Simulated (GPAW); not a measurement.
NiPt3:

```xyz
4
Lattice="3.8550 0.0000 0.0000 0.0000 3.8550 0.0000 0.0000 0.0000 3.8550" Properties=species:S:1:pos:R:3 pbc="T T T"
Pt    1.9275    1.9275    0.0000
Pt    1.9275    0.0000    1.9275
Pt    0.0000    1.9275    1.9275
Ni    0.0000    0.0000    0.0000
```

The cell comes from a database or a generator and needn't be the stable form of this composition.

```yaml
Program: GPAW 26.7.0
Task: relaxation of cell and atoms
Functional: PBEsol
Potentials_or_basis: PAW data sets generated in the run's folder for this functional
Cutoff: 600 eV
Basis: pw
k_mesh: 5 × 5 × 5
Occupations: fermi-dirac, width 0.05 eV
Spin: collinear spin, ferromagnetic start
Starting_moments: "[0.0, 0.0, 0.0, 1.0] μB"
```

At the start: pressure -4.7 GPa; volume 14.32 Å³/atom.

Question: How do energy, volume and symmetry change on relaxing?

Answer: Over 3 steps the energy falls by 4.0 meV/atom and the volume is 14.04 Å³/atom (-2.0 %); space group Pm-3m (No. 221, to 0.05 Å); moment 1.51 μB per cell.

The path:
| step | energy change (eV) | largest force (eV/Å) | pressure (GPa) | volume (Å³) |
| --- | --- | --- | --- | --- |
| 1 | 0.0000 | 0.0000 | -4.75 | 57.29 |
| 2 | -0.0067 | 0.0000 | -3.67 | 57.03 |
| 3 | -0.0160 | 0.0000 | 0.11 | 56.17 |

Final structure:
```
CELL_PARAMETERS angstrom
3.82978 0.00000 0.00000
0.00000 3.82978 0.00000
0.00000 0.00000 3.82978
ATOMIC_POSITIONS crystal
Pt 0.50000 0.50000 0.00000
Pt 0.50000 0.00000 0.50000
Pt 0.00000 0.50000 0.50000
Ni 0.00000 0.00000 0.00000
```

Caveat: each step starts from the last one's moments, so a moment once lost doesn't come back; the stock nickel data set gives pressures a few GPa off other programs; the real-space grid changes only in steps as the cell moves.

Cost: the PBEsol cell relaxation behind this (4 atoms in its input) took 3.2 min on one thread of Arm Neoverse V2. The host was shared with other jobs.
